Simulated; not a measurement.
# RbAuBr₃, space group Pm-3m: cell relaxations under several functionals

Computed with an electronic-structure code, Python API.

At the Python prompt:
```pycon
>>> import dft as az
>>> import numpy as np
>>> from pymatgen.core import Lattice, Structure
>>> from pymatgen.io.ase import AseAtomsAdaptor
>>> MESH = (4, 4, 4)
>>> OCCUPATIONS = "fermi_dirac"
>>> FORCE_TOL = 0.005
>>> def edges_and_angles(cell):
...     cell = np.asarray(cell)
...     a, b, c = np.linalg.norm(cell, axis=1)
...     cosines = cell[1] @ cell[2] / (b * c), cell[0] @ cell[2] / (a * c), cell[0] @ cell[1] / (a * b)
...     return (a, b, c, *np.degrees(np.arccos(cosines)))
...
>>> pmg_structure = Structure(
...     Lattice([(5.43699, 0.0, 0.0), (0.0, 5.43699, 0.0), (0.0, 0.0, 5.43699)]),
...     ["Rb", "Au", "Br", "Br", "Br"],
...     [
...         (0.5, 0.5, 0.5),
...         (0.0, 0.0, 0.0),
...         (0.5, 0.0, 0.0),
...         (0.0, 0.0, 0.5),
...         (0.0, 0.5, 0.0),
...     ],
... )
>>> xtal = az.Crystal.from_ase(AseAtomsAdaptor.get_atoms(pmg_structure))
>>> xtal.resolved().tree()["lattice"]
((5.43699, 0.0, 0.0), (0.0, 5.43699, 0.0), (0.0, 0.0, 5.43699))
>>> setup = (
...     xtal.calculation()
...     .kpoints(mesh=MESH)
...     .occupations(OCCUPATIONS, width=100 * az.meV)
...     .relax(cell=True, force_tolerance=FORCE_TOL)
... )
>>> levels = [("blyp", "d3bj"), ("pbesol", "d3bj"), ("pbesol", "none")]
>>> print("level            a       b       c    alpha   beta  gamma  V/atom  steps")
level            a       b       c    alpha   beta  gamma  V/atom  steps
>>> for name, dispersion in levels:
...     seen = []
...     run = setup.functional(name, dispersion=dispersion).session().plan()
...     res = run.execute(on_event=lambda e: seen.append(e) if e["event"] == "relax_step" else None)
...     cell = res.lattice.cell_ang
...     label = name if dispersion == "none" else f"{name}+{dispersion}"
...     print("{:13s} {:7.4f} {:7.4f} {:7.4f} {:6.2f} {:6.2f} {:6.2f}".format(label, *edges_and_angles(cell)), f"{abs(np.linalg.det(cell)) / len(res.lattice.sites):7.3f} {len(seen):5d}")
...
DeckWarning: basis.ecutwfc = 420 eV, auto-derived from the records' recommended cutoffs: set by Rb (normal level)
blyp+d3bj      5.4066  5.4066  5.4066  90.00  90.00  90.00  31.609     4
pbesol+d3bj    5.2562  5.2562  5.2562  90.00  90.00  90.00  29.043     5
pbesol         5.3201  5.3201  5.3201  90.00  90.00  90.00  30.116     5
```

From smallest to largest: PBEsol+D3BJ (29.04 Å³ an atom, -9.6 % against the start), PBEsol (30.12 Å³ an atom, -6.3 % against the start) and BLYP+D3BJ (31.61 Å³ an atom, -1.7 % against the start). The spread is 8.8 % in volume.

Notes:
- The cell holds an odd number of electrons and is run without spin, so a magnetic state may lie lower.
- Forces vanish by symmetry, so the ions can't move, and the end may be a saddle.
- BLYP and dispersion corrections can be off by several per cent in the lattices of metals, and by several GPa in the pressure at a fixed cell.
- For a metal this k-point mesh is coarse: on a finer one energies can move by several to tens of meV an atom and pressures by half a GPa or more, differences at one mesh by less.
- Spin-orbit coupling, which matters for elements this heavy, is left out.
- The structure comes from a database of computed cells and needn't be a stable or known phase.
- Warnings are shown shortened and without file and line.
- Finished in 22 s on 1 thread of Intel(R) Xeon(R) 6975P-C (Granite Rapids), on a shared host, peak memory 0.59 GiB.
